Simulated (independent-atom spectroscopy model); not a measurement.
**Photon attenuation of TbCuGe**

Material: TbCuGe, density 8.601 g/cm³ (from a DFT-relaxed cell). Mixture-rule values, computed from tabulated elemental coefficients (Elam et al. 2002): photoabsorption, coherent and incoherent scattering.

| hν (keV) | μ/ρ (cm²/g) | half-value layer (mm) | photo (%) | coherent (%) | incoherent (%) |
| --- | --- | --- | --- | --- | --- |
| 3.1 | 1038 | 0.000777 | 99.4 | 0.6 | 0.0 |
| 3.83 | 609.2 | 0.00132 | 99.1 | 0.9 | 0.0 |
| 10 | 207.3 | 0.00389 | 98.7 | 1.3 | 0.0 |
| 15 | 91.25 | 0.00883 | 98.0 | 1.9 | 0.1 |
| 20 | 42.38 | 0.0190 | 96.9 | 2.8 | 0.2 |
| 24.9 | 23.45 | 0.0344 | 95.7 | 3.9 | 0.4 |
| 30 | 14.18 | 0.0568 | 94.3 | 5.0 | 0.7 |
| 40 | 6.499 | 0.124 | 91.3 | 7.0 | 1.7 |
| 100 | 1.987 | 0.406 | 89.2 | 5.1 | 5.7 |
| 661.7 | 0.07988 | 10.1 | 14.5 | 3.7 | 81.8 |
